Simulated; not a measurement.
# PtS (P4_2/mmc): a series of runs

Aim: see how the results for PtS move with the level of theory and the settings. Levels: PBEsol, LDA. Tasks: band structure, elastic constants.

Everything below comes from runs of the program. Logs are shortened: lines on timing, memory, paths and dates and some standing lists are left out, and cuts for length are marked.

## (1) The crystal as given

The structure is tetragonal, space group P4_2/mmc (No. 131). The conventional cell has a = 3.494 Å, b = 3.494 Å, c = 6.116 Å, α = 90.00°, β = 90.00°, γ = 90.00°. Around Pt (site symmetry mmm) lie 4 S at 2.32 Å. S (site symmetry -4m2) has 4 Pt at 2.32 Å as nearest neighbours.

The cell comes from a database or a generator and needn't be the stable form of this composition.

## (2) Band structure, PBEsol

Input file input.yaml:

```yaml
crystal:
  lattice:
    - [3.49446173, 0.0, 0.0]
    - [0.0, 3.49446173, 0.0]
    - [0.0, 0.0, 6.11629389]
  atoms:
    - { symbol: Pt, position: [0.0, 0.5, 0.0] }
    - { symbol: Pt, position: [0.5, 0.0, 0.5] }
    - { symbol: S, position: [0.0, 0.0, 0.25] }
    - { symbol: S, position: [0.0, 0.0, 0.75] }
hamiltonian:
  xc: pbesol
  pseudopotentials: { kind: paw }
kpoints:
  mp_grid: { grid: [8, 8, 5] }
  band_path:
    path:
      - [[0.0, 0.0, 0.0], [0.0, 0.5, 0.0], [0.5, 0.5, 0.0], [0.0, 0.0, 0.0], [0.0, 0.0, 0.5], [0.0, 0.5, 0.5], [0.5, 0.5, 0.5], [0.0, 0.0, 0.5]]
      - [[0.0, 0.5, 0.0], [0.0, 0.5, 0.5]]
      - [[0.5, 0.5, 0.0], [0.5, 0.5, 0.5]]
    npoints: 14
scf:
  occupations: { method: fermi_dirac, width: 0.05 }
  n_extra_bands: 10
output:
  forces: true
  stress: true
  eigenvalues: true
  fatbands: false
```

Potentials or basis: built-in PAW.

On the command line:

```console
$ dft run input.yaml --threads 2 --pin off --max-ram 5632MiB --backend cpu --events-out ev --progress --plain --runs-dir out
```

The log of the run:

```text
Warning: RAYON_NUM_THREADS=2 ignored (pool sized by the plan → 2); use --threads N
scf.n_extra_bands = 10 over 24 filled bands (N_el = 48.0): the run solves 34 bands
Engine: dft, x86_64-unknown-linux-gnu
Pseudopotentials: kind: paw
Pseudopotential: Pt, paw, valence charge 18, recommended cutoff 420 eV (normal), Pt.paw
Pseudopotential: S, paw, valence charge 6, recommended cutoff 420 eV (normal), S.paw
Functional definition: PBEsol
  exchange = pbesol_x
  correlation = pbesol_c
Crystal: 4 atoms, lattice volume = 74.688 Å³
Basis set: ecut = 420 eV, 1449 PW (Γ), exchange–correlation on 48×48×90 points (8 copies of the dense FFT grid, shifted against one another)
Bands: 34, of which v1, the nominal top of the filled ones, is band 24 counted from 1 (23 counted from 0)
Symmetry: 16 space group operations
Space group: P42/mmc (ITA 131), of the structure as read, at distance tolerance 4.2e-5 Å
k-points: 45 of 320
Non-local potential: Pt, projectors of the file, l = 0: 3, l = 1: 2, l = 2: 2, l = 3: 1
Non-local potential: S, projectors of the file, l = 0: 2, l = 1: 2, l = 2: 2
PAW form: soft (Blöchl's): semilocal exchange-correlation on the pseudo side does not see the compensation charge
PAW frozen core: Pt, regenerated for the run's functional, and the local potential with it (the file was generated under x = pbe(κ = 0.804, μ = 0.2195149727645171), c = pbe(β = 0.06672455060314922))
PAW frozen core: S, regenerated for the run's functional, and the local potential with it (the file was generated under x = pbe(κ = 0.804, μ = 0.2195149727645171), c = pbe(β = 0.06672455060314922))
PAW one-centre angular grid: Pt, 590 points (default); XC on 64 Gauss nodes
PAW one-centre angular grid: S, 110 points (default); XC on 64 Gauss nodes
Initial density: superposition of atomic densities (neutral atoms: chi_scale 0, normalization atom), corrected by the library's trained network
Initial wavefunctions: pseudopotential atomic-orbital guess
Functional: x = pbesol(κ = 0.804, μ = 0.12345679012345678), c = pbesol(β = 0.046)
SCF iter   1: F=—  HF=-26539.261420 eV  |F-HF|=—  |Δ(HF+E_count)|=         —  Δρ=6.04e-3  dr2=3.08e-2  ethr=1.77e-3  ⟨swp⟩=5.8  Hψ=6743  notcnv=0  defer=35
preconditioner: auto → none  [insulator: Δε(μ)=0.461 eV  Ē_g=11.348 eV  σ=0.050 eV  W_gap=0.97  n_scr=16 (ndim 8)  ℏωp=24.3 eV  f_vac=0.014  D(μ)=0.01/eV (n_scr^D=0)  ε∞_Penn≈5.6]
SCF iter   2: F=—  HF=-26539.253344 eV  |F-HF|=—  |Δ(HF+E_count)|=   8.08e-3  Δρ=2.28e-3  dr2=2.51e-3  ethr=6.42e-5  ⟨swp⟩=2.1  Hψ=2846  notcnv=0  defer=187
SCF iter   3: F=—  HF=-26539.253552 eV  |F-HF|=—  |Δ(HF+E_count)|=   2.08e-4  Δρ=1.25e-3  dr2=1.28e-3  ethr=5.23e-6  ⟨swp⟩=2.0  Hψ=2028  notcnv=0  defer=187
SCF iter   4: F=—  HF=-26539.253392 eV  |F-HF|=—  |Δ(HF+E_count)|=   1.61e-4  Δρ=5.31e-4  dr2=1.17e-4  ethr=2.68e-6  ⟨swp⟩=2.0  Hψ=1913  notcnv=0  defer=187
SCF iter   5: F=—  HF=-26539.253422 eV  |F-HF|=—  |Δ(HF+E_count)|=   2.99e-5  Δρ=1.05e-4  dr2=3.66e-6  ethr=2.44e-7  ⟨swp⟩=2.8  Hψ=2484  notcnv=0  defer=187
SCF iter   6: F=—  HF=-26539.253500 eV  |F-HF|=—  |Δ(HF+E_count)|=   7.85e-5  Δρ=1.37e-5  dr2=5.62e-8  ethr=2.08e-10  ⟨swp⟩=8.2  Hψ=7665  notcnv=0
SCF iter   7: F=-26539.253500 eV  HF=-26539.253500 eV  |F-HF|=1.00e-9  |Δ(HF+E_count)|=   1.31e-7  Δρ=1.22e-6  dr2=4.30e-10  ethr=1.17e-10  ⟨swp⟩=2.6  Hψ=4994  notcnv=0
SCF 1 converged in 7 iterations: F = -26539.253500 eV  dr2 = 4.30e-10
NSCF: frozen V_eff on 129 k-points
SCF converged after 7 iterations
Free energy (F): -26539.253500 eV
Harris-Foulkes:  -26539.253500 eV  (|F-HF|=1.00e-9)
Internal energy: -26539.253320 eV  (E = F + TS)
E sigma→0 (E₀):  -26539.253410 eV
Entropy (-TS):   -0.000180 eV (-0.045 meV/atom)
Fermi energy:    12.360565 eV
--- Per-component energies (eV) ---
  E_band       = -594.078540
  E_kinetic    = 1493.326514
  E_local      = -4869.911826  (includes V_loc(G=0)·N_el)
  E_nonlocal   = 462.086810
  E_hartree    = 1847.183646
  E_xc         = -713.198627
  E_vxc        = -779.999872  (∫ρ·V_xc dr)
  E_paw        = -19801.881161  (= ΣΔE_a)
  E_vpaw       = -593.947983  (= ΣTr[D̂ρ^β])
  E_aug_tail   = 0.000363  (compensation charges beyond the density's cutoff)
  E_ewald      = -4957.556901
  E_core_change = 0.697861  (= ΣΔE_core)
  E_smearing   = -0.000180  (= −TS)
  E_closure    = 0.000000  (closes the sum)
  Σ components = -26539.253500   (vs F -26539.253500, Δ=0.00e0)
--- Forces (eV/Å), atoms counted from 1 ---
  atom   1  Pt     0.00000000    -0.00000000     0.00000000
  atom   2  Pt     0.00000000     0.00000000     0.00000000
  atom   3  S      0.00000000     0.00000000     0.00000000
  atom   4  S      0.00000000     0.00000000     0.00000000
  max |Σ_I F_I| component: 5.76e-29 eV/Å
--- Stress (GPa, compression-positive) ---
       -2.520312       0.000000       0.000000
        0.000000      -2.520312       0.000000
        0.000000       0.000000      -3.974989
  P = ⅓ Tr σ = -3.0052 GPa (-30.052 kbar)
--- Band table (eV; the first three rows and the last of 45) ---
  k-point 0: bands = ["-86.0687", "-86.0685", "-40.5853", "-40.5853", "-40.4972", "-40.4875", "-39.7308", "-39.7308", "-3.2694", "-1.0959", "3.2832", "5.8560", "5.8560", "7.8392", "8.7741", "9.1990", "9.4023", "9.4023", "9.9475", "9.9475", "9.9875", "10.2073", "10.2933", "10.6638", "15.5380", "15.5380", "15.6663", "17.2160", "19.0330", "19.1689", "19.6370", "19.6370", "22.0944", "22.8917"]
  k-point 1: bands = ["-86.0686", "-86.0685", "-40.5853", "-40.5853", "-40.4963", "-40.4884", "-39.7308", "-39.7308", "-3.1289", "-1.4339", "3.8241", "5.8769", "5.8769", "7.5310", "8.8599", "8.9239", "8.9239", "9.0892", "10.0153", "10.0816", "10.2627", "10.3937", "10.6484", "10.6484", "14.8976", "14.8976", "16.2162", "17.4467", "18.9401", "19.0013", "20.4183", "20.4183", "22.1545", "22.9147"]
  k-point 2: bands = ["-86.0686", "-86.0686", "-40.5853", "-40.5853", "-40.4938", "-40.4909", "-39.7308", "-39.7308", "-2.7219", "-2.1049", "5.0669", "5.9129", "5.9129", "6.4785", "8.5521", "8.5521", "9.0425", "9.0729", "9.8689", "9.9782", "10.0896", "10.1840", "11.5805", "11.5805", "13.8315", "13.8315", "17.2770", "17.8402", "18.5856", "18.6879", "21.9017", "21.9017", "22.3765", "22.7369"]
  k-point 44: bands = ["-86.0681", "-86.0681", "-40.6062", "-40.6045", "-40.4889", "-40.4889", "-39.7431", "-39.7424", "-1.4791", "-1.4260", "5.5757", "5.5757", "6.2644", "6.4902", "6.6638", "6.6638", "9.0506", "9.4901", "9.7402", "9.7402", "10.8633", "10.8633", "11.9304", "11.9304", "13.3291", "14.2968", "14.7793", "16.0313", "17.9765", "17.9765", "20.9232", "20.9232", "22.4213", "23.5056"]
```

bands.tsv:

```text
# k_distance	band_0	band_1	band_2	band_3	band_4	band_5	band_6	band_7	band_8	band_9	band_10	band_11	band_12	band_13	band_14	band_15	band_16	band_17	band_18	band_19	band_20	band_21	band_22	band_23	band_24	band_25	band_26	band_27	band_28	band_29	band_30	band_31	band_32	band_33
[... 149 lines left out ...]
7.679825	-98.428642	-98.428642	-52.965914	-52.965914	-52.849418	-52.849418	-52.103308	-52.103308	-13.813408	-13.813408	-6.663590	-6.663590	-5.983762	-5.983762	-5.883482	-5.883482	-3.105185	-3.105185	-2.618555	-2.618555	-1.357468	-1.357468	-0.469900	-0.469900	1.410739	1.410739	3.028393	3.028393	5.628362	5.628362	8.407666	8.407667	11.235195	11.235195
```

Wall time 12 s (2 threads of Intel Xeon at 2.50GHz (Skylake/Cascade Lake), shared host); peak memory 0.44 GiB.

What came out:

| Property | Result |
| --- | --- |
| Free energy | -26539.2535 eV |
| Pressure | -3.0 GPa |
| Band gap on the k mesh | 0.42 eV, direct |
| Band gap along the path | 0.42 eV, direct |

Levels at the corners of the path, in eV from the valence-band top:
| point | band 20 | band 21 | band 22 | band 23 | band 24 | band 25 | band 26 | band 27 | band 28 | band 29 |
| --- | --- | --- | --- | --- | --- | --- | --- | --- | --- | --- |
| Γ | -2.15 | -2.11 | -1.89 | -1.80 | -1.43 | 3.44 | 3.44 | 3.57 | 5.12 | 6.94 |
| X | -2.27 | -2.08 | -0.92 | -0.43 | -0.32 | 1.30 | 2.65 | 2.79 | 4.92 | 7.26 |
| M | -2.29 | -2.29 | -1.87 | 0.00 | 0.00 | 0.42 | 1.25 | 4.25 | 5.80 | 5.80 |
| Γ | -2.15 | -2.11 | -1.89 | -1.80 | -1.43 | 3.44 | 3.44 | 3.57 | 5.12 | 6.94 |
| Z | -2.23 | -1.96 | -1.96 | -0.31 | -0.31 | 1.50 | 1.50 | 5.61 | 5.61 | 6.45 |
| R | -2.28 | -1.98 | -1.86 | -1.81 | -0.52 | 2.09 | 3.48 | 3.76 | 5.58 | 5.99 |
| A | -2.36 | -1.09 | -1.09 | -0.21 | -0.21 | 1.67 | 1.67 | 3.29 | 3.29 | 5.89 |
| Z | -2.23 | -1.96 | -1.96 | -0.31 | -0.31 | 1.50 | 1.50 | 5.61 | 5.61 | 6.45 |
| X | -2.27 | -2.08 | -0.92 | -0.43 | -0.32 | 1.30 | 2.65 | 2.79 | 4.92 | 7.26 |
| R | -2.28 | -1.98 | -1.86 | -1.81 | -0.52 | 2.09 | 3.48 | 3.76 | 5.58 | 5.99 |
| M | -2.29 | -2.29 | -1.87 | 0.00 | 0.00 | 0.42 | 1.25 | 4.25 | 5.80 | 5.80 |
| A | -2.36 | -1.09 | -1.09 | -0.21 | -0.21 | 1.67 | 1.67 | 3.29 | 3.29 | 5.89 |

Caveat: spin-orbit coupling is left out, which moves the levels of the heavy elements; the PAW data sets come from PBE, with cores solved anew for the run's functional, which leaves a small shift of forces and pressure. PBEsol gaps usually lie below the measured ones, often by a third to a half.

## (3) Elastic constants, LDA

Input file input.yaml:

```yaml
crystal:
  lattice:
    - [3.49446173, 0.0, 0.0]
    - [0.0, 3.49446173, 0.0]
    - [0.0, 0.0, 6.11629389]
  atoms:
    - { symbol: Pt, position: [0.0, 0.5, 0.0] }
    - { symbol: Pt, position: [0.5, 0.0, 0.5] }
    - { symbol: S, position: [0.0, 0.0, 0.25] }
    - { symbol: S, position: [0.0, 0.0, 0.75] }
hamiltonian:
  xc: lda
  pseudopotentials: { kind: paw }
kpoints:
  mp_grid: { grid: [6, 6, 4] }
scf:
  occupations: { method: fixed }
output:
  forces: true
  stress: true
elastic:
  mode: relaxed_ion
  stencil: two_point
```

Potentials or basis: built-in PAW.

On the command line:

```console
$ dft run input.yaml --threads 2 --pin off --max-ram 5632MiB --backend cpu --events-out ev --progress --plain --runs-dir out
```

The log of the run:

```text
Warning: RAYON_NUM_THREADS=2 ignored (pool sized by the plan → 2); use --threads N
[... 4 set-up lines as earlier in the session ...]
Functional definition: SPW92
  exchange = slater_x
  correlation = pw_c
Crystal: 4 atoms, lattice volume = 74.688 Å³
Basis set: ecut = 420 eV, 1449 PW (Γ)
Bands: 29, of which v1, the nominal top of the filled ones, is band 24 counted from 1 (23 counted from 0)
[... 2 set-up lines as earlier in the session ...]
k-points: 30 of 144
[... 9 set-up lines as earlier in the session ...]
[... 273 lines left out ...]
  k-point 1: bands = ["-86.3389", "-86.3389", "-40.7933", "-40.7933", "-40.7008", "-40.6940", "-39.9296", "-39.9296", "-3.1821", "-1.7206", "3.9359", "5.7117", "5.7117", "7.1711", "8.6425", "8.6425", "8.7220", "8.8746", "9.8326", "9.8577", "10.0728", "10.1068", "10.7230", "10.7230", "14.4358", "14.4358", "16.2403", "17.3523", "18.7037"]
  k-point 2: bands = ["-86.3389", "-86.3389", "-40.7933", "-40.7933", "-40.6974", "-40.6974", "-39.9296", "-39.9296", "-2.5646", "-2.5646", "5.6234", "5.6234", "5.7439", "5.7439", "8.3440", "8.3440", "8.8993", "8.8993", "9.6796", "9.6796", "9.9633", "9.9633", "11.6234", "11.6234", "13.4125", "13.4125", "17.4883", "17.4883", "18.3616"]
  k-point 29: bands = ["-86.3384", "-86.3384", "-40.8132", "-40.8132", "-40.6940", "-40.6940", "-39.9415", "-39.9415", "-1.5811", "-1.5811", "5.5303", "5.5303", "6.2109", "6.2109", "6.3153", "6.3153", "9.0817", "9.0817", "9.5662", "9.5662", "10.8335", "10.8335", "11.7147", "11.7147", "13.5693", "13.5693", "15.1901", "15.1901", "17.7785"]
--- Elastic constants: 4 strain directions × 2 members + reference (group order 16) ---
  dense FFT box of the reference and of every strained cell: 24×24×45
  strains applied: 11, 33, 23, 12; error gains: componentwise 1.00 (the most a stress slope's error grows in a printed constant), spectral 1.41 (1 for all six strains in a standard setting)
  C = ∂σ_k/∂η_j (tension-positive GPa; Voigt order 11 22 33 23 13 12):
       195.561     51.947    117.661      0.000      0.000     -0.000
        51.947    195.561    117.661      0.000      0.000     -0.000
       115.425    115.425    299.810      0.000      0.000     -0.000
         0.000      0.000      0.000     36.084      0.000      0.000
         0.000      0.000      0.000      0.000     36.084      0.000
        -0.000      0.000      0.000      0.000      0.000     15.385
  reference stress σ⁰ (GPa):      5.177      5.177      7.391     -0.000     -0.000     -0.000
  C* (energy form; C + prestress term) asymmetry max|C*_kj − C*_jk| = 2.126e-2 GPa — a small one proves nothing (zero by symmetry where the batch's group is 432, −43m or m−3m); a large one is finite-difference/SCF noise where every solve meets its electron count
  moduli (Voigt/Reuss/Hill, GPa): K = 140.11/123.48/131.80   G = 44.57/32.85/38.71   E = 105.77   ν = 0.366
  mechanically stable: yes (min eigenvalue of sym C = 15.38 GPa)
  strain η (Voigt 11):  stress-route row diagonal C_11 = 195.56 GPa, energy-path curvature d²(F+E_count+ΔE)/dδ²/Ω₀ = 195.42 GPa
         δ    σ_11 (GPa)             F (eV)   n_scf  n_hpsi   n_pw
    -2.000e-3       4.7841      -26230.8564246       2   11085   1472   relax 3 steps, max|allowed force component| 2.10e-8 eV/Å
     2.000e-3       5.5663      -26230.8467754       2   11079   1488   relax 3 steps, max|allowed force component| 1.52e-8 eV/Å
  strain η (Voigt 33):  stress-route row diagonal C_33 = 299.81 GPa, energy-path curvature d²(F+E_count+ΔE)/dδ²/Ω₀ = 299.69 GPa
         δ    σ_33 (GPa)             F (eV)   n_scf  n_hpsi   n_pw
    -2.000e-3       6.7880      -26230.8583771       8   14678   1472   relax 0 steps, max|allowed force component| 1.53e-16 eV/Å
     2.000e-3       7.9872      -26230.8446051       6   12152   1480   relax 0 steps, max|allowed force component| 1.73e-18 eV/Å
  strain η (Voigt 23):  stress-route row diagonal C_44 = 36.08 GPa, energy-path curvature d²(F+E_count+ΔE)/dδ²/Ω₀ = 32.92 GPa
         δ    σ_23 (GPa)             F (eV)   n_scf  n_hpsi   n_pw
    -2.000e-3      -0.0722      -26230.8517445       2   12837   1476   relax 5 steps, max|allowed force component| 5.78e-8 eV/Å
     2.000e-3       0.0722      -26230.8517445       2   12804   1476   relax 3 steps, max|allowed force component| 3.12e-7 eV/Å
  strain η (Voigt 12):  stress-route row diagonal C_66 = 15.38 GPa, energy-path curvature d²(F+E_count+ΔE)/dδ²/Ω₀ = 12.82 GPa
         δ    σ_12 (GPa)             F (eV)   n_scf  n_hpsi   n_pw
    -2.000e-3      -0.0308      -26230.8517694       7   17998   1480   relax 0 steps, max|allowed force component| 1.89e-29 eV/Å
     2.000e-3       0.0308      -26230.8517694       5   14108   1480   relax 0 steps, max|allowed force component| 3.47e-18 eV/Å
```

elastic.tsv:

```text
# convention: tension-positive GPa; Voigt order 11 22 33 23 13 12; engineering shear strains; stresses and constants hold the Pulay correction, whose part of sigma0, of c and of each member's stress the lines and columns named pulay_correction_..._gpa give (of c_energy it is that of c and, on the columns of strains 1 to 3, that of sigma0; of a layer's constants it is that of c in the plane, times a tenth of its plane spacing in ang); where a line pulay_correction_withheld stands none holds it
[... 15 lines left out ...]
6	-2.8823763647e-31	2.4879459378e-30	7.8886090522e-31	0.0000000000e0	0.0000000000e0	1.5384615224e1	-2.8823763647e-31	2.4879459378e-30	7.8886090522e-31	0.0000000000e0	0.0000000000e0	1.5384615224e1	1.0265165719e-34	2.6190709048e-33	-1.5407439555e-33	0.0000000000e0	0.0000000000e0	-3.9578091830e-2
```

elastic_members.tsv:

```text
# convention: tension-positive GPa; Voigt order 11 22 33 23 13 12; engineering shear strains; stresses and constants hold the Pulay correction, whose part of sigma0, of c and of each member's stress the lines and columns named pulay_correction_..._gpa give (of c_energy it is that of c and, on the columns of strains 1 to 3, that of sigma0; of a layer's constants it is that of c in the plane, times a tenth of its plane spacing in ang); where a line pulay_correction_withheld stands none holds it
[... 16 lines left out ...]
5	2.0000000000e-3	5.1770281892e0	5.1770281892e0	7.3912172229e0	-2.2887979529e-49	-1.8568935032e-17	3.0769618191e-2	-2.6230851769e4	-2.6230851769e4	5	14108	1480	0	3.4694469520e-18	0.0000000000e0	-3.4391529014e-2	-3.4391529014e-2	-3.9734339467e-2	-0.0000000000e0	-0.0000000000e0	-7.9156607951e-5	4.8692651699e-6	0.0000000000e0
```

It took 81 s on 2 threads of Intel Xeon at 2.50GHz (Skylake/Cascade Lake), shared host; peak memory 0.43 GiB.

Results:

```yaml
Free_energy: -26230.8518 eV
Pressure: -5.9 GPa
Band_gap_on_the_k_mesh: 0.38 eV, direct
Voigt_bulk_modulus: 140 GPa
```

Stress tensor (GPa, compression positive):
```
-5.18  0.00  0.00
 0.00 -5.18  0.00
 0.00  0.00 -7.39
```

Elastic tensor in Voigt notation (GPa, in the Cartesian axes of the cell as first typed):
```
196  52 118   0   0   0
 52 196 118   0   0   0
115 115 300   0   0   0
  0   0   0  36   0   0
  0   0   0   0  36   0
  0   0   0   0   0  15
```

Caveat: the cell is more than 3 GPa from zero pressure, which shifts response properties; spin-orbit coupling is left out, which moves the levels of the heavy elements; the PAW data sets come from PBE, with cores solved anew for the run's functional, which leaves a small shift of forces and pressure.
